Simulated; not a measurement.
Structures of Al2O3: which is lowest?

Plane-wave DFT with scalar-relativistic PAW potentials, cutoff 420 eV, Γ-centred meshes chosen by cell and gap, Gaussian smearing with energies taken to zero width. Every cell was relaxed (cell and atoms) in a run of its own, within the symmetry of its start. Functional: PBE.

Relaxed structures (starts from databases or built by putting these elements on another compound's sites):
A. R3m, 5 atoms in the computed cell, a = 3.035 Å, c = 17.505 Å; sites (symmetry × multiplicity) Al 3m × 3 + 3m × 3, O 3m × 3 + 3m × 3 + 3m × 3; start: database
B. R-3c, 10 atoms in the computed cell, a = 4.809 Å, c = 13.125 Å; sites (symmetry × multiplicity) Al 3. × 12, O .2 × 18; start: database
C. Pnnm, 10 atoms in the computed cell, a = 4.712 Å, b = 9.704 Å, c = 3.026 Å; sites (symmetry × multiplicity) Al ..m × 4, O ..2/m × 2 + ..m × 4; start: database
D. P-3m1, 5 atoms in the computed cell, a = 2.888 Å, c = 7.547 Å; sites (symmetry × multiplicity) Al 3m. × 2, O -3m. × 1 + 3m. × 2; start: built

Question: Rank them by energy. Could pressure change the order?

Answer:
```csv
structure,group,E − E(lowest) (meV/atom),V (Å³/atom),gap on mesh (eV)
B,R-3c,0.0,8.76,5.85
C,Pnnm,78,13.84,3.41
A,R3m,91,9.31,4.01
D,P-3m1,182,10.91,4.75
```

B is lowest, 78 meV/atom under C. The lowest is also the densest of these, so pressure wouldn't bring one of the others in at first order. Other structures may lie lower than all of these, and vibrations aren't counted.

Timing: 4 timed runs behind this (PBE cell relaxation; inputs of 5 to 10 atoms) took 1.9 s to 4.8 min of wall time each, on 1 to 8 threads of various Arm Neoverse and Intel Xeon processors. Launch command of the longest: `dft run input.yaml --threads 2 --pin off --max-ram 5120MiB --backend cpu --events-out ev --progress --plain --runs-dir out`. The hosts were shared, so the times are rough. The program was a development build.
